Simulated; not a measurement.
**Does this entry for VAgH2O4 lie near equilibrium?**

The cell is a refined structure from the COD, atoms as given.

Space group Pnma (No. 62); a = 7.1470, b = 3.6550, c = 15.7630 Å.

| site | Wyckoff | site symmetry | x | y | z |
| --- | --- | --- | --- | --- | --- |
| V | 4c | .m. | 0.8792 | 0.7500 | 0.5579 |
| Ag | 4c | .m. | 0.4433 | 0.2500 | 0.5960 |
| H | 8d | 1 | 0.7800 | 0.0600 | 0.7620 |
| O17 | 4c | .m. | 0.8580 | 0.2500 | 0.0511 |
| O21 | 4c | .m. | 0.0839 | 0.7500 | 0.4720 |
| O25 | 4c | .m. | 0.4390 | 0.7500 | 0.8418 |
| O29 | 4c | .m. | 0.7680 | 0.2500 | 0.7940 |

One atom of each set is listed.

Method: Kohn–Sham DFT, PBE, plane waves and PAW, scalar-relativistic, 420 eV cutoff, Γ-centred 3×6×2 k-points, Fermi–Dirac smearing 0.02 eV.

Q: Do the atoms and the cell lie near the calculated equilibrium?

A: No. The largest force is 8.4 eV/Å, on atom 29 (O: 2 H at 0.86 Å, 1 Ag at 2.14 Å), and the pressure is 8.3 GPa, with principal stresses up to 15 GPa in size. Bonds to hydrogen as short as 0.86 Å are the usual result of locating hydrogen with X-rays, and they can account for much of this: hydrogen has to be relaxed before the gradients can be taken for those of the compound.

Cost: the run behind this (32 atoms in its input) needed 69 s on one thread of Intel Xeon Platinum 8375C (Ice Lake), with a peak memory of 1.2 GiB. Command: `dft run input.yaml --threads 1 --pin off --max-ram 3072MiB --backend cpu --events-out ev --progress --plain --runs-dir out`. The host was shared, and the program was a development build.
